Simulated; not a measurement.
**Li$_{3}$Hg at several levels of theory**

One geometry, relaxed with PBE, and single points on it; plane waves with PAW potentials, scalar-relativistic unless the row names spin-orbit coupling. No spin polarisation. Meshes are on the primitive cell of 4 atoms. Gaps are the least over mesh and band path; pressure is positive in compression. Smearing is Gaussian, 0.10 eV.

```
Li Hg
1.0
     0.00000    3.27142    3.27142
     3.27142    0.00000    3.27142
     3.27142    3.27142    0.00000
Li Hg
3 1
Direct
  0.25000 0.25000 0.25000
  0.75000 0.75000 0.75000
  0.50000 0.50000 0.50000
  0.00000 0.00000 0.00000
```

```tsv
level	cutoff (eV)	k mesh	gap (eV)	pressure (GPa)	rough cost with bands (core-min)
PBE	420	12×12×12	0	0.0	0.7
```

Problem. What do r2SCAN, PBE with spin-orbit coupling, LDA give on the same cell?

Solution.
```json
{"level": "r2SCAN", "cutoff (eV)": "500", "k mesh": "12×12×12", "gap (eV)": "0", "pressure (GPa)": "-0.5", "rough cost with bands (core-min)": "1.2"}
{"level": "PBE with spin-orbit coupling", "cutoff (eV)": "420", "k mesh": "12×12×12", "gap (eV)": "0", "pressure (GPa)": "-0.5", "rough cost with bands (core-min)": "1.4"}
{"level": "LDA", "cutoff (eV)": "420", "k mesh": "12×12×12", "gap (eV)": "0", "pressure (GPa)": "-2.8", "rough cost with bands (core-min)": "0.7"}
```

Spin-orbit coupling is left out except in a row that names it, which matters for the bands of heavy elements.

Hardware for the timed runs behind this: one thread of Arm Neoverse V1. The hosts were shared, and the program was a development build.
